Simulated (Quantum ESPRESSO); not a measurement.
PtS in Quantum ESPRESSO: convergence with k mesh

PtS:

```
Pt S
1.0
     3.49446    0.00000    0.00000
     0.00000    3.49446    0.00000
     0.00000    0.00000    6.11629
Pt S
2 2
Direct
  0.99826 0.49722 0.99568
  0.51071 0.97128 0.49931
  0.98545 0.00304 0.24530
  0.98520 0.00553 0.75924
```

The cell comes from a database or a generator and needn't be the stable form of this composition.

The cell isn't the ideal one: atoms moved at random, drawn with an rms of 0.1 Å.

| Quantity | Value |
| --- | --- |
| Program | Quantum ESPRESSO 7.5 |
| Task | single point |
| Functional | PBEsol |
| Potentials or basis | PseudoDojo 0.4.1 SR PBEsol standard |
| Cutoff | 1143 eV |
| Density cutoff | 4572 eV |
| k mesh | 1 × 1 × 1 |
| Occupations | fermi-dirac, width 0.1 eV |
| Spin | no spin polarisation |

These are the settings of the first run; the series varies k mesh, with any setting tied to it.

Hardware: 1 thread of Arm Neoverse V1, with other jobs on the host.

| k mesh | energy less the tightest run, at zero smearing (meV/atom) | pressure (GPa) | largest force (eV/Å) | SCF cycles | CPU time (s) | peak memory (GiB) |
| --- | --- | --- | --- | --- | --- | --- |
| 1 × 1 × 1 | -157.29 | -14.06 | 2.897 | 11 | 5.2 | 0.12 |
| 2 × 2 × 1 | 253.99 | 1.99 | 1.954 | 11 | 18 | 0.13 |
| 2 × 2 × 2 | 144.07 | 0.78 | 2.041 | 11 | 34 | 0.15 |
| 3 × 3 × 2 | 18.37 | -2.92 | 2.065 | 11 | 41 | 0.15 |
| 4 × 4 × 3 | 5.29 | -1.85 | 2.010 | 11 | 110 | 0.21 |
| 5 × 5 × 4 | -3.31 | -2.45 | 2.031 | 11 | 200 | 0.29 |
| 6 × 6 × 4 | 0.00 | -2.21 | 2.023 | 11 | 310 | 0.37 |

Not settled before the last step: the energy (to 1 meV/atom), the pressure (to 0.1 GPa), the largest force (to 0.005 eV/Å). Meshes of other sizes hit other points, so gaps and Fermi surfaces needn't settle smoothly. The tightest run that finished is the yardstick and may itself not be fully converged.

Caveat, for the tightest run too: spin-orbit coupling is left out, which moves the levels of the heavy elements.
